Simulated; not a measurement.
Runs of the program on FeO2. The structure is trigonal, space group R-3m (No. 166). The conventional cell has a = 2.992 Å, b = 2.992 Å, c = 14.763 Å, α = 90.00°, β = 90.00°, γ = 120.00°. Fe (site symmetry -3m) has 6 O at 1.98 Å as nearest neighbours. Around O (site symmetry 3m) lie 3 Fe at 1.98 Å. The cell comes from a database or a generator and needn't be the stable form of this composition.

```csv
level,U,hubbard projectors,double counting,gap on the mesh (eV),pressure (GPa),moment (μB),largest force (eV/Å)
PBEsol+U,Fe d U = 8 eV,ortho-atomic (the default),fll (the default),none,0.3,4.00,(a)
PBEsol+U,Fe d U = 3 eV,ortho-atomic (the default),fll (the default),none,-7.4,4.00,0.54
PBEsol,-,-,-,none,(c),2.00,(d)
PBEsol+U,Fe d U = 4 eV,ortho-atomic (the default),fll (the default),none,-5.9,4.00,0.42
PBEsol+U,Fe d U = 6 eV,ortho-atomic (the default),fll (the default),none,-2.7,4.00,(b)
```

Alike in all rows: task projected density of states; potentials or basis built-in PAW; spin collinear, ferromagnetic start; cell as given; k mesh 10 × 10 × 10; cutoff (eV) 420; smearing fermi-dirac 0.05 eV.

Task: Fill in the values left out.

Result: (a) 0.03; (b) 0.18; (c) -24.6; (d) 1.64.

Caveats: a cell with one magnetic atom can't hold antiferromagnetic order, which such compounds often take; the PAW data sets come from PBE, with cores solved anew for the run's functional, which leaves a small shift of forces and pressure; the magnetic or orbital state may not be the lowest (some runs); semilocal functionals often make such compounds metallic where correlation or magnetic order opens a gap, which also shifts bond lengths (some runs); forces of over 1 eV/Å show positions far from the minimum, so gaps and moduli don't describe the material at rest (some runs).

A gap of «none» marks a metal or a gap under the smearing width.

Time and hardware: 5 timed runs behind this (inputs of 3 atoms) took 16 s to 2.6 min of wall time each (median 20 s), on 2 threads of Arm Neoverse V2. Launch command: `dft run input.yaml --threads 2 --pin off --max-ram 5632MiB --backend cpu --events-out ev --progress --plain --runs-dir out`. The hosts were shared with other jobs. The program was a development build.
